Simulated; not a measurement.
**NaErS2 (NaFeO2 type): electronic structure**

Aim: bands, density of states, charges and moments of NaErS2 (NaFeO2 type) at its relaxed cell.

Program: an electronic-structure code. Level of theory: DFT PBE, scalar-relativistic, plane waves, PAW. These are calculated values, not measurements.

8 further runs of the same task are left out: 5 that didn't finish, 3 set aside as unsound or not needed. Runs told in other sessions of the task aren't counted.

**Experimental background.**

Rietveld refinement of room-temperature powder X-ray diffraction gives a = 3.93343 ± 0.00004 Å and c = 19.8378 ± 0.0002 Å in the hexagonal setting [1]. The polycrystalline sample was grown with NaCl as reagent and flux and held about 5% of a secondary phase, with Er₂S₃ reflections marked in the refinement [1]. A reference work lists a = 3.939 Å, from work of 1981 [2], which is only 0.006 Å larger.

Inelastic neutron scattering on polycrystalline powder at 5 K shows four low-lying excitations without visible dispersion, one pair near 2.0 and 4.0 meV and a closer pair near 6.0 meV and 6.8 meV, measured with 16 meV incident neutrons at a resolution of about 0.8 meV [1]. They are transitions from the ground doublet of the Er³⁺ ⁴I₁₅/₂ manifold. The lower two are well separated, whereas the upper two lie only about one resolution width apart, so their individual positions are less secure.

Three relatively weak excitations follow at 26.5, 28.3 and 30.9 meV, seen with 41 meV neutrons [1]. The resolution there, about 2.5 meV, exceeds the spacing of the first two and nearly equals that of the last two. The position of the group as a whole is therefore more secure than the separate energies. With the ground state, the seven levels account for the eight Kramers doublets expected in D₃d symmetry [1].

The compiled c = 19.98 Å [2] is doubtful. It exceeds the refined value by about 0.14 Å, or roughly 0.7%, although the a values nearly coincide, and the refined cell is reported to agree well with an earlier published structure [1].

Sources

[1] "Crystal-electric-field excitations in a quantum-spin-liquid candidate NaErS$_2$" (2019, arXiv:1911.10662)
[2] a printed reference work, on lattice parameters of alkali rare-earth sulfides and selenides

Compared below:

From a printed reference work, data compilation, original work of 1981, for a bulk crystal of NaErS2: lattice constant a 3.939 Å.

The runs below are set against these values where they give the same quantity.

## (1) The starting structure

It takes space group R-3m (No. 166, trigonal). Conventional cell: a = 3.990 Å, b = 3.990 Å, c = 19.802 Å, α = 90.00°, β = 90.00°, γ = 120.00°. Na (site symmetry -3m) has 6 S at 2.94 Å in its first shell of neighbours. Er (site symmetry -3m) has 6 S at 2.74 Å in its first shell of neighbours. Around S (site symmetry 3m) lie 3 Er at 2.74 Å and 3 Na at 2.94 Å.

As a file:

```xyz
4
Lattice="1.9949 1.1518 6.6007 -1.9949 1.1518 6.6007 0.0000 -2.3035 6.6007" Properties=species:S:1:pos:R:3 pbc="T T T"
Na    0.0000    0.0000    9.9010
Er    0.0000    0.0000    0.0000
S     0.0000    0.0000    5.1233
S     0.0000    0.0000   14.6788
```

The moments start at Er 3.09 μB.

## (2) The electronic structure

input.yaml reads:

```yaml
crystal:
  lattice:
    - [1.9949118149, 1.1517628734, 6.6006962128]
    - [-1.9949118149, 1.1517628734, 6.6006962128]
    - [0.0, -2.3035257467, 6.6006962128]
  atoms:
    - { symbol: Na, position: [0.5, 0.5, 0.5] }
    - { symbol: Er, position: [0.0, 0.0, 0.0], spin: 3.09 }
    - { symbol: S, position: [0.2587230299, 0.2587230299, 0.2587230299] }
    - { symbol: S, position: [0.7412769701, 0.7412769701, 0.7412769701] }
basis:
  ecutwfc: 420
  ecutrho_ratio: 4
kpoints:
  mp_grid: { grid: [10, 10, 10] }
  band_path:
    path:
      - [[0.0, 0.0, 0.0], [0.5, 0.5, 0.5], [0.81303523, 0.18696477, 0.5]]
      - [[0.5, -0.18696477, 0.18696477], [0.5, 0.0, 0.0], [0.0, 0.0, 0.0], [0.34348238, -0.34348238, 0.0]]
      - [[0.65651762, 0.0, 0.34348238], [0.5, 0.0, 0.5], [0.0, 0.0, 0.0]]
    npoints: 14
hamiltonian:
  xc: pbe
scf:
  occupations: { method: gaussian, width: 0.05 }
  lower_state_search: "off"
  n_extra_bands: 18
output:
  forces: true
  stress: true
  eigenvalues: true
  populations: true
  hubbard: { sites: [{ species: Er, l: f }] }
  dos: { projected: true, de: 0.02, nscf_kmesh: { grid: [15, 15, 15] } }
  bader: true
  write_density: true
  write_potential: true
  elf: true
  volumetric_format: npy
magnetization:
  spin_polarized: true
checkpoint:
  read: start.run
  write: ck
  compress: false
  write_wavefunctions: false
  write_every: 100000
```

The run starts from a saved state of the same cell, the folder start.run.

Started as:

```console
dft run input.yaml --threads 2 --pin off --max-ram 2662MiB --backend cpu --events-out ev --progress --plain --runs-dir out
```

The program printed:

```text
Warning: checkpoint.read: spin seed differs: saved cc94450a3843…, current 25a074dd3ec6…; the loaded state replaces the seed-built initial guess (but the starting_ns of a DFT+U solve that opens without the state's occupation matrices), so the run may converge into the producing seed's basin, or, where the symmetry group that follows from this deck's starting moments and starting_ns does not hold the saved magnetisation, lose that magnetisation at its first build. Where atoms have moved since the state was saved, this difference can also decide whether moments are moved with them. A self-consistent run of this deck without the state starts from its starting moments and, under a DFT+U term, its starting_ns
Warning: checkpoint.read: basis.fft_grid_basis: the saved state records [[1, 0, -1], [0, 1, -1], [0, 0, 1]]; without it this run's FFT boxes would lie on [[1, -1, 0], [0, 1, 0], [0, -1, 1]]; this run lays them on the saved basis, on which the saved density and orbitals are stored
Warning: RAYON_NUM_THREADS=2 ignored (pool sized by the plan → 2); use --threads N
Er: projections on atomic orbitals take those of the free atom [Kr 4d10] 4f12 5s2 5p6 5d0 6s2, of charge +0.00 (hamiltonian.pseudopotentials.projection_atoms); the dataset's partial waves leave at most 1.3e-4 of an orbital's norm unspanned inside its sphere
scf.n_extra_bands = 18 over 22 filled bands (N_el = 43.0): the run solves 40 bands
Engine: dft, aarch64-unknown-linux-gnu
Pseudopotentials: kind: paw
Pseudopotential: Na, paw, valence charge 9, recommended cutoff 420 eV (normal), Na.paw
Pseudopotential: Er, paw, valence charge 22, recommended cutoff 420 eV (normal), Er.paw
Pseudopotential: S, paw, valence charge 6, recommended cutoff 420 eV (normal), S.paw
Functional definition: PBE
  parameter kappa = 0.804
  parameter beta = 0.06672455060314922
  exchange = pbe_x(kappa = kappa, mu = beta*pi^2/3)
  correlation = pbe_c(beta = beta)
Crystal: 4 atoms, lattice volume = 90.997 Å³
Basis set: ecut = 420 eV, 1787 PW (Γ), FFT grids on a1−a3, a2−a3, a3, exchange–correlation on 54×54×96 points (8 copies of the dense FFT grid, shifted against one another)
Bands: 40, of which v1, the nominal top of the filled ones, is band 22 counted from 1 (21 counted from 0)
Symmetry: 12 space group operations
Space group: R-3m (ITA 166), of the structure as read, at distance tolerance 4.5e-5 Å
Magnetic group: BNS 166.97 (UNI 1327), of the structure as read, at distance tolerance 4.5e-5 Å
k-points: 116 of 1000
Non-local potential: Na, projectors of the file, l = 0: 3, l = 1: 2, l = 2: 1
Non-local potential: Er, projectors of the file, l = 0: 3, l = 1: 2, l = 2: 2, l = 3: 3
Non-local potential: S, projectors of the file, l = 0: 2, l = 1: 2, l = 2: 2
PAW form: soft (Blöchl's): semilocal exchange-correlation on the pseudo side does not see the compensation charge
PAW one-centre angular grid: Na, 110 points (default); XC on 64 Gauss nodes
PAW one-centre angular grid: Er, 590 points (default); XC on 64 Gauss nodes
PAW one-centre angular grid: S, 110 points (default); XC on 64 Gauss nodes
Initial density: read from a saved state, or passed on in memory by an earlier SCF of this step, an earlier step, the calling program or the single point that the run made first
Stability of the state it starts from, as read at its close in the collinear treatment: not read negative (Ritz values of 1 − χ₀K, real part plus size of imaginary part, from 0.63 to 0.97, by its mixing steps under the symmetry group of the SCF that read it); its run was given moments
Starting moments: Σ|m| = 3.09 μB on 1 of 4 sites; this step starts from the density that it was given
Initial wavefunctions: pseudopotential atomic-orbital guess
Functional: x = pbe(κ = 0.804, μ = 0.2195149727645171), c = pbe(β = 0.06672455060314922)
iter 1 solved again at ethr=3.55e-8 eV; its pass at ethr=3.10e-3 eV (dr2=1.53e-5 eV) is discarded
SCF iter   1: F=—  HF=-15384.708964 eV  |F-HF|=—  |Δ(HF+E_count)|=         —  Δρ=8.26e-8 (↑7.35e-8 ↓8.26e-8)  dr2=1.65e-11  dr2_m=4.11e-13  M=3.000 μB ∫|m|=3.010 μB  β_m=0.30  ethr=3.55e-8  ⟨swp⟩=3.9  Hψ=78279  notcnv=0
eigensolver tolerance schedule: the retry pair's looser diagonalisation over-reported the residual by 923753.51 of it (diagonalisation noise at an unbounded share of the residual, at the tolerance the schedule requests for it); recorded, not acted on — ethr = c·dr2/N_el stays at c = 1.0e-1
preconditioner: auto → Resta (q_TF=auto, 2.408 Å⁻¹)  ε∞=2.9  [insulator: Δε(μ)=0.197 eV  Ē_g=17.582 eV  σ=0.050 eV  W_gap=0.98  n_scr=22 (ndim 8)  ℏωp=24.3 eV  f_vac=0.029  D(μ)=0.03/eV (n_scr^D=0)  ε∞_Penn≈2.9]
spin=Collinear: Resta preconditioning applied to the charge; magnetization (m = ρ↑ − ρ↓) channel mixes plain (no charge-response kernel on spin).
SCF iter   2: F=-15384.708964 eV  HF=-15384.708964 eV  |F-HF|=1.46e-11  |Δ(HF+E_count)|=   1.76e-7  Δρ=9.42e-8 (↑3.29e-8 ↓9.42e-8)  dr2=1.23e-11  dr2_m=9.57e-13  M=3.000 μB ∫|m|=3.010 μB  ethr=1.00e-12  ⟨swp⟩=12.1  Hψ=56414  notcnv=0
SCF 1 converged in 2 iterations: F = -15384.708964 eV  dr2 = 1.23e-11
NSCF: frozen V_eff on 101 k-points
NSCF: frozen V_eff on 344 k-points
SCF converged after 2 iterations
Magnetization: 3.0000 μB (23.0000 up, 20.0000 down)
Absolute magnetization: 3.0047 μB (∫|ρ↑−ρ↓|, with the PAW one-centre terms)
Spin contamination: 0.0027 ħ² per cell (⟨S²⟩ above its minimum at these occupations)
Per-site moments (μB) at R_I (Å): [(0.0025384849213015166, 1.21174115864937), (2.8131867217111917, 1.1288535137064728), (0.0635338301425549, 1.1288535137064728), (0.0635338301425548, 1.1288535137064728)]
Free energy (F): -15384.708964 eV
Harris-Foulkes:  -15384.708964 eV  (|F-HF|=1.46e-11)
Internal energy: -15384.708928 eV  (E = F + TS)
E sigma→0 (E₀):  -15384.708946 eV
Entropy (-TS):   -0.000035 eV (-0.009 meV/atom)
Fermi energy:    6.651374 eV
--- Per-component energies (eV) ---
  E_band       = -276.602347
  E_kinetic    = 719.475503
  E_local      = -6946.679444  (includes V_loc(G=0)·N_el)
  E_nonlocal   = 824.509354
  E_hartree    = 2876.054147
  E_xc         = -433.893031
  E_vxc        = -460.041287  (∫ρ·V_xc dr)
  E_paw        = -8581.762446  (= ΣΔE_a)
  E_vpaw       = -165.975046  (= ΣTr[D̂ρ^β])
  E_aug_tail   = -0.000044  (compensation charges beyond the density's cutoff)
  E_ewald      = -3842.412969
  E_smearing   = -0.000035  (= −TS)
  E_closure    = 0.000000  (closes the sum)
  Σ components = -15384.708964   (vs F -15384.708964, Δ=0.00e0)
--- Forces (eV/Å), atoms counted from 1 ---
  atom   1  Na     0.00000000     0.00000000     0.00000000
  atom   2  Er    -0.00000000     0.00000000    -0.00000000
  atom   3  S      0.00000000    -0.00000000    -0.00093074
  atom   4  S      0.00000000     0.00000000     0.00093074
  max |Σ_I F_I| component: 1.16e-18 eV/Å
--- Stress (GPa, compression-positive) ---
        0.003133       0.000000      -0.000000
        0.000000       0.003133      -0.000000
       -0.000000      -0.000000      -0.001115
  P = ⅓ Tr σ = 0.0017 GPa (0.017 kbar)
--- Band table (eV; the first three rows and the last of 232) ---
  k-point 0 ↑: bands = ["-44.0569", "-42.6918", "-16.6243", "-16.4765", "-16.4765", "-15.9724", "-15.9724", "-15.9724", "-5.2126", "-4.2330", "3.0848", "3.1448", "3.1448", "3.2034", "3.9783", "3.9783", "4.0989", "4.2017", "4.8200", "4.8200", "6.3958", "6.5586", "6.5586", "10.3129", "10.3578", "10.3578", "10.8738", "11.9394", "12.7458", "12.7458", "15.4025", "15.4025", "15.7416", "17.5317", "18.3509", "18.3509", "18.4488", "19.8176", "19.8176", "21.0063"]
  k-point 1 ↑: bands = ["-44.0568", "-42.6913", "-16.6200", "-16.4946", "-16.4802", "-15.9740", "-15.9727", "-15.9723", "-5.1370", "-4.2483", "3.1020", "3.1460", "3.2025", "3.2458", "3.9710", "3.9809", "4.0998", "4.1864", "4.6818", "4.8615", "6.1091", "6.4188", "6.4313", "10.2457", "10.5803", "10.7880", "10.9469", "11.8774", "12.7204", "13.1553", "15.0676", "15.6728", "15.7148", "17.3140", "17.9945", "18.4677", "18.7633", "19.9958", "20.0163", "20.5823"]
  k-point 2 ↑: bands = ["-44.0567", "-42.6899", "-16.6089", "-16.5413", "-16.4900", "-15.9781", "-15.9737", "-15.9718", "-4.9367", "-4.2835", "3.1043", "3.1494", "3.2215", "3.5213", "3.9548", "3.9880", "4.1004", "4.1573", "4.4423", "4.9443", "5.2453", "6.1628", "6.3061", "10.0067", "11.0827", "11.1070", "11.6236", "12.3060", "12.7538", "13.5068", "15.1596", "15.2081", "16.5100", "16.7936", "17.5132", "18.3424", "19.0108", "19.3662", "19.5470", "21.2038"]
  k-point 115 ↓: bands = ["-44.0561", "-41.4549", "-15.9743", "-15.9716", "-15.9716", "-15.7730", "-15.6036", "-15.6036", "-4.9958", "-4.3167", "4.0054", "4.7882", "4.9551", "4.9551", "5.1405", "5.1405", "5.5406", "5.6047", "6.5377", "6.5377", "6.9192", "6.9192", "7.0123", "10.5221", "10.6358", "10.6358", "12.1722", "12.9971", "13.0545", "13.0545", "13.3216", "15.7189", "15.7189", "17.9928", "17.9928", "18.6218", "19.2036", "19.2036", "20.0673", "21.0699"]
--- Löwdin populations: 4 sites ---
  site symbol       q [e]    m [muB]
     0     Na      8.2793     0.0022
     1     Er     21.7451     2.7604
     2      S      6.4308     0.1092
     3      S      6.4308     0.1092
  spilling = 0.002652 (of n_electrons = 43.000000)
--- Bader charges: 4 sites ---
  site symbol  charge [e]  shift [e]    m [muB]
     0     Na      0.8514     0.0001     0.0021
     1     Er      1.8105     0.0001     2.8234
     2      S     -1.3310     0.0001     0.0872
     3      S     -1.3310     0.0001     0.0872
  estimated error of the sums over rays = 3.8e-4 e
--- Occupation matrices: 1 shell (Löwdin-built; ε = 2.00e-2, provisional) ---
  Er1 f_4F: site group D3d (-3m)
  Er1 f_4F up     Tr n = 6.9823  λ = 0.997 0.997 0.997 0.998 0.998 0.998 0.998  [7× z3 0.14 (T1u 0.43) Eu(0.57)]
  Er1 f_4F dn     Tr n = 4.2486  λ = 0.058 0.058 0.145 0.996 0.996 0.998 0.998  [2× xz2 0.29 (T2u 0.92) Eu(1.00) | y(3x2-y2) 0.84 (T1u 0.90) A2u(1.00) | 4× x(x2-3y2) 0.25 (T1u 0.49) Eu(0.50)]
  Tr n, λ and their labels are of the run-group-symmetrised matrices; stabiliser: 12 of 24 elements of G0×{1,Θ} (closed), max defect 4.0e-15 at τ = 4.2e-3
```

Caution: an open 4f shell can settle in several states, and this one may not be the lowest; forces, stress and fits on open 4f magnets are not reliable in this version.

Run time: 93 s. Hardware: 2 threads of Arm Neoverse V1, shared host; peak memory 1.4 GiB.

In short: volume 22.749 Å³/atom, pressure 0.00 GPa, mesh gap 0.20 eV, spin moments in the atoms' spheres Er 2.81; S 0.06 μB.

Band energies at the corners of the path (eV from the valence-band top), the three nearest on each side:

| point | filled | empty |
| --- | --- | --- |
| Γ ↑ | -0.18 -0.02 -0.02 | 3.74 3.78 3.78 |
| T ↑ | -1.46 -0.12 -0.12 | 3.76 3.83 3.83 |
| H2 ↑ | -1.71 -1.35 -1.05 | 3.94 4.52 5.14 |
| H0 ↑ | -1.71 -1.35 -1.05 | 3.94 4.52 5.14 |
| L ↑ | -1.65 -1.22 -0.75 | 2.93 5.44 5.80 |
| S0 ↑ | -1.67 -1.39 -1.09 | 3.97 4.82 4.85 |
| S2 ↑ | -1.67 -1.39 -1.09 | 3.97 4.82 4.85 |
| F ↑ | -1.36 -0.91 -0.87 | 2.44 5.01 5.21 |
| Γ ↓ | -0.67 0.00 0.00 | 0.40 0.40 0.76 |
| T ↓ | -0.97 -0.04 -0.04 | 0.34 0.34 0.44 |
| H2 ↓ | -1.12 -0.98 -0.98 | 0.23 0.25 0.29 |
| H0 ↓ | -1.12 -0.98 -0.98 | 0.23 0.25 0.29 |
| L ↓ | -1.08 -1.05 -0.42 | 0.20 0.20 0.34 |
| S0 ↓ | -1.12 -1.00 -0.98 | 0.23 0.24 0.28 |
| S2 ↓ | -1.12 -1.00 -0.98 | 0.23 0.24 0.28 |
| F ↓ | -1.08 -0.97 -0.50 | 0.20 0.20 0.43 |

Highest filled and lowest empty level along the path:

| distance (1/Å) | highest filled (eV) | lowest empty (eV) |
| --- | --- | --- |
| 0.00 | 0.00 | 0.40 |
| 0.14 | -0.01 | 0.38 |
| 0.27 | -0.02 | 0.36 |
| 0.41 | -0.04 | 0.35 |
| 0.62 | -0.08 | 0.28 |
| 0.90 | -0.49 | 0.21 |
| 1.18 | -0.66 | 0.20 |
| 1.46 | -0.98 | 0.23 |
| 1.59 | -0.97 | 0.24 |
| 1.76 | -0.85 | 0.22 |
| 1.92 | -0.55 | 0.21 |
| 2.12 | -0.42 | 0.20 |
| 2.38 | -0.37 | 0.20 |
| 2.64 | -0.16 | 0.22 |
| 2.91 | -0.01 | 0.36 |
| 3.21 | -0.09 | 0.24 |
| 3.51 | -0.56 | 0.20 |
| 3.82 | -0.95 | 0.22 |
| 4.06 | -0.98 | 0.23 |
| 4.20 | -0.93 | 0.22 |
| 4.34 | -0.79 | 0.21 |
| 4.48 | -0.55 | 0.20 |
| 4.69 | -0.49 | 0.20 |
| 4.96 | -0.36 | 0.21 |
| 5.24 | -0.10 | 0.23 |
| 5.51 | 0.00 | 0.40 |

Counts of states by energy window, in eV from the valence-band top:

| from | to | up | down | Er 4f | S 3p | Er 5d |
| --- | --- | --- | --- | --- | --- | --- |
| -7 | -6 | 0.00 | 0.00 | 0.00 | 0.00 | 0.00 |
| -6 | -5 | 0.00 | 0.00 | 0.00 | 0.00 | 0.00 |
| -5 | -4 | 0.00 | 0.00 | 0.00 | 0.00 | 0.00 |
| -4 | -3 | 3.61 | 0.40 | 3.00 | 0.67 | 0.21 |
| -3 | -2 | 5.48 | 1.73 | 3.89 | 2.48 | 0.49 |
| -2 | -1 | 2.53 | 5.49 | 3.03 | 4.10 | 0.73 |
| -1 | 0 | 1.37 | 2.39 | 1.30 | 2.27 | 0.12 |
| 0 | 1 | 0.00 | 3.00 | 2.74 | 0.23 | 0.01 |
| 1 | 2 | 0.00 | 0.00 | 0.00 | 0.00 | 0.00 |
| 2 | 3 | 0.20 | 0.10 | 0.00 | 0.03 | 0.22 |
| 3 | 4 | 0.91 | 0.81 | 0.00 | 0.19 | 1.26 |

The projection uses the shells of the potentials' files: it has no valence p orbitals on Na, Er, so such weight is missing from the shares.

The shells' filling, with natural orbitals sorted by occupation:

| shell | channel | electrons | over 0.8 | 0.2 to 0.8 | under 0.2 |
| --- | --- | --- | --- | --- | --- |
| Er 4f (atom 2) | up | 6.98 | 7 | 0 | 0 |
| Er 4f (atom 2) | down | 4.25 | 4 | 0 | 3 |

Spin moments on the atoms, as numbers (without spin–orbit coupling a common turn of all moments is arbitrary):

| atom | x (μB) | y (μB) | z (μB) |
| --- | --- | --- | --- |
| Er2 | 0.00 | 0.00 | 2.81 |
| S3 | 0.00 | 0.00 | 0.06 |
| S4 | 0.00 | 0.00 | 0.06 |

Axes a, b and c in the maps are those of this run's conventional cell (a, b, c = 3.990, 3.990, 19.802 Å).

Density in a lattice plane of the grid's cell (edges 3.99 and 19.80 Å, at 0.000 of the third edge), which holds Na and Er and S.

Ten even steps from '0' (0.02 e/Å³) to '9' (33.78 e/Å³):
```
000000
000000
000000
000000
000000
000000
000000
000000
000000
600000
000000
000000
000000
000000
000000
000000
000000
000000
000000
910001
```
Columns run along the first of these edges and rows up along the second, over one cell in 6 and 20 even steps from the bottom left corner. Atoms in the plane (fractional): Na at (1.00, 0.50), Er at (0.00, 0.00), S at (1.00, 0.26), S at (1.00, 0.74).

ELF in the same plane.

Ten even steps from '0' (0.01) to '9' (0.83):
```
515851
017971
000000
981018
098089
992029
100100
027972
005850
160006
005850
027972
100100
992029
098089
981018
000000
017971
515851
790109
```
Columns run along the first of these edges and rows up along the second, over one cell in 6 and 20 even steps from the bottom left corner. Atoms in the plane (fractional): Na at (1.00, 0.50), Er at (0.00, 0.00), S at (1.00, 0.26), S at (1.00, 0.74).

Both are smooth fields of the valence electrons: close to the nuclei they are not physical.

Spin density (up less down) in a lattice plane of the grid's cell (edges 3.99 and 19.80 Å, at 0.000 of the third edge), which holds Na and Er and S.

Values in e/Å³, 12 rows by 6 columns:
```
0.00 0.00 0.00 0.00 0.00 0.00
0.00 0.00 0.00 0.00 0.00 0.00
0.00 0.01 0.00 0.00 0.00 0.01
0.00 0.00 0.00 0.01 0.00 0.00
0.00 0.00 0.00 0.00 0.00 0.00
0.00 0.00 0.00 0.00 0.00 0.00
0.00 0.00 0.00 0.00 0.00 0.00
0.00 0.00 0.00 0.01 0.00 0.00
0.00 0.01 0.00 0.00 0.00 0.01
0.00 0.00 0.00 0.00 0.00 0.00
0.00 0.00 0.00 0.00 0.00 0.00
7.97 0.53 0.00 0.00 0.00 0.53
```
Columns run along the first of these edges and rows up along the second, over one cell in 6 and 12 even steps from the bottom left corner. Atoms in the plane (fractional): Na at (1.00, 0.50), Er at (0.00, 0.00), S at (1.00, 0.26), S at (1.00, 0.74).

Outside the cores ELF peaks at 0.88 in the shell around S, 0.9 Å from S.

## (3) Outcome

| quantity | value |
| --- | --- |
| pressure | 0.00 GPa |
| gap | 0.20 eV on the path, indirect |
| spin moments in spheres | Er 2.81; S 0.06 μB |
| Bader charges | Na +0.85; Er +1.81; S -1.33 e |
| highest ELF outside the cores | 0.88, about 0.9 Å from S |

Only this one magnetic order is considered here. The gap on the path is indirect, 0.20 eV, with the valence top at Γ and the conduction bottom between T and H2; the top 0.3 eV of the valence band is led by S 3p (73 % of the projected weight, then Er 4f with 24 %), the lowest 0.3 eV of the conduction band by Er 4f (93 % of the projected weight). Bader charges of up to 1.8 e point to polar bonding. Er gives up the most charge, +1.81 e by Bader's partition. Measured lattice constant a of NaErS2: 3.939 Å (a printed reference work, data compilation, original work of 1981). This calculation gives 3.990 Å (+1.3 %). The calculation is for 0 K without zero-point motion. No U or exact exchange acts on the open f shell of Er, so the gap holds for this level alone and is likely too small. Spin–orbit coupling is left out, though the cell holds Er; it splits the 4f levels.
